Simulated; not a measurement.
Formation energy of TlF

The computed numbers are results of PBE with spin–orbit coupling (two-component spinors) in a plane-wave PAW code at 420 eV, Γ-centred 8×8×8 mesh, 0.05 eV Gaussian smearing; PAW files: the program's generated set soft_2.

The chain of runs began from a cell as deposited in COD, expanded in volume. The relaxation changed the space group from Fmmm to I4/mmm (read at 0.02 Å), so the results may not describe the measured structure. At a tolerance of 0.15 Å the relaxed cell reads as Fm-3m. The database's entry of this formula in the relaxed cell's space group, I4/mmm, not the entry of the start, has axes of 3.804 × 3.804 × 6.120 Å and 22.14 Å³/atom (1970), the relaxed one 4.020 × 4.020 × 5.666 Å and 22.89.

It takes space group I4/mmm (No. 139, tetragonal). Conventional cell: a = 4.020 Å, b = 4.020 Å, c = 5.666 Å, α = 90.00°, β = 90.00°, γ = 90.00°. Tl (site symmetry 4/mmm) is surrounded by 6 F at 2.83 to 2.84 Å. F (site symmetry 4/mmm) is surrounded by 6 Tl at 2.83 to 2.84 Å. (Shells end 15 % past the nearest neighbour.)

The elements were computed in their standard states (gases as isolated molecules) with the same datasets, cutoff and functional. Absolute energies hang on the potentials; compare differences alone.

Energy of the relaxed cell (2 atoms, smearing extrapolated to zero): -12288.780 eV. Elements, in eV/atom: Tl -11479.966, F -805.597.

What is the formation energy?

[-12288.780 − (1 × -11479.966 + 1 × -805.597)] / 2 = -1.61 eV/atom, or -155 kJ per mole of atoms.

The value is for 0 K, without zero-point energy and without any correction for the binding of gas molecules. Uncorrected semilocal values for oxides, chalcogenides and halides often miss by tenths of an eV an atom. A negative value shows stability against the elements alone, not against other compounds or structures.

Timing: the run behind this (2 atoms in its input, 2 SCF iterations) took 45 s on 4 threads of Arm Neoverse V1, with a peak memory of 0.84 GiB. The command was `dft run input.yaml --threads 4 --pin off --max-ram 7168MiB --backend cpu --events-out ev --progress --plain --runs-dir out`. The host was shared, so the time is rough. The program was a development build.
